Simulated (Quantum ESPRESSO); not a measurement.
# Si (Fd-3m) in Quantum ESPRESSO: a series of runs, part 2 of 2

Quantum ESPRESSO 7.5. Earlier steps stand in the parts before.

## Step 4: Dielectric tensor, PBE

Input file pw.in:

```
&CONTROL
  calculation = 'scf'
  prefix = 'pwscf'
  outdir = './tmp'
  pseudo_dir = './pseudo'
  tprnfor = .true.
  tstress = .true.
  disk_io = 'low'
/
&SYSTEM
  ibrav = 0
  nat = 2
  ntyp = 1
  ecutwfc = 36
  nbnd = 9
  occupations = 'smearing'
  smearing = 'fd'
  degauss = 0.00367493
/
&ELECTRONS
  conv_thr = 4d-10
  electron_maxstep = 120
  mixing_beta = 0.5
/
ATOMIC_SPECIES
Si    28.0850 Si.upf
CELL_PARAMETERS bohr
   0.0000000000    5.1435532945    5.1435532945
   5.1435532945    0.0000000000    5.1435532945
   5.1435532945    5.1435532945    0.0000000000
ATOMIC_POSITIONS bohr
Si     5.1435532945    5.1435532945    5.1435532945
Si     7.7153299417    7.7153299417    7.7153299417
K_POINTS automatic
10 10 10 1 1 1
```

Input file scf2.in:

```
&CONTROL
  calculation = 'scf'
  prefix = 'pwscf'
  outdir = './tmp'
  pseudo_dir = './pseudo'
  tprnfor = .true.
  tstress = .true.
  disk_io = 'low'
/
&SYSTEM
  ibrav = 0
  nat = 2
  ntyp = 1
  ecutwfc = 36
  nbnd = 9
  occupations = 'fixed'
/
&ELECTRONS
  conv_thr = 1d-13
  electron_maxstep = 120
  mixing_beta = 0.5
  startingpot = 'file'
  startingwfc = 'file'
/
ATOMIC_SPECIES
Si    28.0850 Si.upf
CELL_PARAMETERS bohr
   0.0000000000    5.1435532945    5.1435532945
   5.1435532945    0.0000000000    5.1435532945
   5.1435532945    5.1435532945    0.0000000000
ATOMIC_POSITIONS bohr
Si     5.1435532945    5.1435532945    5.1435532945
Si     7.7153299417    7.7153299417    7.7153299417
K_POINTS automatic
10 10 10 1 1 1
```

Input file ph.in:

```
dielectric of Si
&INPUTPH
  prefix = 'pwscf'
  outdir = './tmp'
  tr2_ph = 1d-18
  fildyn = 'dyn'
  niter_ph = 90
  alpha_mix(1) = 0.7
  epsil = .true.
  trans = .false.
  zeu = .true.
/
0.0000000000 0.0000000000 0.0000000000
```

Potentials or basis: PseudoDojo 0.4.1 SR PBE standard.

Command:

```sh
$ OMP_NUM_THREADS=1 pw.x -in pw.in > pw.out
$ OMP_NUM_THREADS=1 pw.x -in scf2.in > scf2.out
$ OMP_NUM_THREADS=1 ph.x -in ph.in > ph.out
```

pw.out:

```text
This program is part of the open-source Quantum ESPRESSO suite
     for quantum simulation of materials; please cite
[... 9 lines left out ...]
     --------------------
     sticks:   dense  smooth     PW     G-vecs:    dense   smooth      PW
     Sum         517     517    169                 7823     7823    1471

     Using Slab Decomposition

     bravais-lattice index     =            0
     lattice parameter (alat)  =       7.2741  a.u.
     unit-cell volume          =     272.1571 (a.u.)^3
     number of atoms/cell      =            2
     number of atomic types    =            1
     number of electrons       =         8.00
     number of Kohn-Sham states=            9
     kinetic-energy cutoff     =      36.0000  Ry
     charge density cutoff     =     144.0000  Ry
     scf convergence threshold =      4.0E-10
     mixing beta               =       0.5000
     number of iterations used =            8  plain     mixing
     Exchange-correlation= PBE
                           (   1   4   3   4   0   0   0)

     celldm(1)=   7.274083  celldm(2)=   0.000000  celldm(3)=   0.000000
     celldm(4)=   0.000000  celldm(5)=   0.000000  celldm(6)=   0.000000

     crystal axes: (cart. coord. in units of alat)
               a(1) = (   0.000000   0.707107   0.707107 )
               a(2) = (   0.707107   0.000000   0.707107 )
               a(3) = (   0.707107   0.707107   0.000000 )

     reciprocal axes: (cart. coord. in units 2 pi/alat)
               b(1) = ( -0.707107  0.707107  0.707107 )
               b(2) = (  0.707107 -0.707107  0.707107 )
               b(3) = (  0.707107  0.707107 -0.707107 )

     PseudoPot. # 1 for Si read from file:
     Si.upf
     Pseudo is Norm-conserving + core correction, Zval =  4.0
     Generated using ONCVPSP code by D. R. Hamann
     Using radial grid of 1510 points,  6 beta functions with:
                l(1) =   0
                l(2) =   0
                l(3) =   1
                l(4) =   1
                l(5) =   2
                l(6) =   2

     atomic species   valence    mass     pseudopotential
     Si                4.00    28.08500     Si( 1.00)

     48 Sym. Ops., with inversion, found (24 have fractional translation)

   Cartesian axes

     site n.     atom                  positions (alat units)
         1        Si     tau(   1) = (   0.7071068   0.7071068   0.7071068  )
         2        Si     tau(   2) = (   1.0606602   1.0606602   1.0606602  )

     number of k points=   110  Fermi-Dirac smearing, width (Ry)=  0.0037

     Number of k-points >= 100: set verbosity='high' to print them.

     Dense  grid:     7823 G-vectors     FFT dimensions: (  32,  32,  32)

     Initial potential from superposition of free atoms

     starting charge       7.9988, renormalised to       8.0000
     Starting wfcs are    8 randomized atomic wfcs +    1 random wfcs

     Self-consistent Calculation

     iteration #  1     ecut=    36.00 Ry     beta= 0.50
     Davidson diagonalization with overlap
     ethr =  1.00E-02,  avg # of iterations =  6.5

     Threshold (ethr) on eigenvalues was too large:
     Diagonalizing with lowered threshold

     Davidson diagonalization with overlap
     ethr =  6.63E-04,  avg # of iterations =  1.4

     total energy              =     -16.92517984 Ry
     estimated scf accuracy    <       0.05568899 Ry
[... 39 lines left out ...]
     iteration #  7     ecut=    36.00 Ry     beta= 0.50
     Davidson diagonalization with overlap
     ethr =  1.14E-11,  avg # of iterations =  3.3

     End of self-consistent calculation

     Number of k-points >= 100: set verbosity='high' to print the bands.

     the Fermi energy is     6.4548 ev

!    total energy              =     -16.92505884 Ry
     estimated scf accuracy    <          5.5E-11 Ry
     smearing contrib. (-TS)   =      -0.00000060 Ry
     internal energy E=F+TS    =     -16.92505824 Ry

     The total energy is F=E-TS. E is the sum of the following terms:
     one-electron contribution =       4.90583650 Ry
     hartree contribution      =       1.10145682 Ry
     xc contribution           =      -6.17569250 Ry
     ewald contribution        =     -16.75665906 Ry

     convergence has been achieved in   7 iterations

     Forces acting on atoms (cartesian axes, Ry/au):

     atom    1 type  1   force =    -0.00000000    0.00000000    0.00000000
     atom    2 type  1   force =     0.00000000   -0.00000000   -0.00000000

     Total force =     0.000000     Total SCF correction =     0.000000

     Computing stress (Cartesian axis) and pressure

          total   stress  (Ry/bohr**3)                   (kbar)     P=       12.44
   0.00008455   0.00000000   0.00000000           12.44        0.00        0.00
   0.00000000   0.00008455   0.00000000            0.00       12.44        0.00
   0.00000000   0.00000000   0.00008455            0.00        0.00       12.44

=------------------------------------------------------------------------------=
   JOB DONE.
=------------------------------------------------------------------------------=
```

scf2.out:

```text
This program is part of the open-source Quantum ESPRESSO suite
     for quantum simulation of materials; please cite
[... 9 lines left out ...]
     --------------------
     sticks:   dense  smooth     PW     G-vecs:    dense   smooth      PW
     Sum         517     517    169                 7823     7823    1471
[... 117 lines left out ...]
   0.00008454   0.00000000   0.00000000           12.44        0.00        0.00
   0.00000000   0.00008454   0.00000000            0.00       12.44        0.00
   0.00000000   0.00000000   0.00008454            0.00        0.00       12.44

=------------------------------------------------------------------------------=
   JOB DONE.
=------------------------------------------------------------------------------=
```

ph.out:

```text
This program is part of the open-source Quantum ESPRESSO suite
     for quantum simulation of materials; please cite
         "P. Giannozzi et al., J. Phys.:Condens. Matter 21 395502 (2009);
         "P. Giannozzi et al., J. Phys.:Condens. Matter 29 465901 (2017);
         "P. Giannozzi et al., J. Chem. Phys. 152 154105 (2020);
     in publications or presentations arising from this work. More details at

     IMPORTANT: XC functional enforced from input :
[... 143 lines left out ...]
      E*z (        0.00000       -0.00000        0.00000 )

     INITIALIZATION:

     DIELECTRIC CONSTANT AND EFFECTIVE CHARGES:

      Additional routines

=------------------------------------------------------------------------------=
   JOB DONE.
=------------------------------------------------------------------------------=
```

Run time: 2.5 min. Hardware: 1 thread of Intel Xeon at 2.50GHz (Skylake/Cascade Lake), shared host; peak memory 0.05 GiB.

What came out:

* Free energy: -230.2772 eV
* Pressure: 1.2 GPa
* Electronic dielectric tensor (diagonal): 12.91
* Born charges (mean of the diagonal): Si +0.00 e

Electronic dielectric tensor:
```
12.91  0.00  0.00
 0.00 12.91  0.00
 0.00  0.00 12.91
```

Born effective charge tensors (e):
atom 1, Si
```
0.00 0.00 0.00
0.00 0.00 0.00
0.00 0.00 0.00
```
atom 2, Si
```
0.00 0.00 0.00
0.00 0.00 0.00
0.00 0.00 0.00
```

## Step 5: Overview

| k mesh | pressure (GPa) |
| --- | --- |
| 6 × 6 × 6, shifted | 1.2 |
| 8 × 8 × 8, shifted | 1.2 |
| 10 × 10 × 10, shifted | 1.2 |

Alike in all rows: task dielectric tensor; level PBE; potentials or basis PseudoDojo 0.4.1 SR PBE standard; no spin polarisation; cell as given; cutoff (eV) 490; smearing fermi-dirac 0.05 eV.

Absolute energies hang on the potentials; compare differences alone.
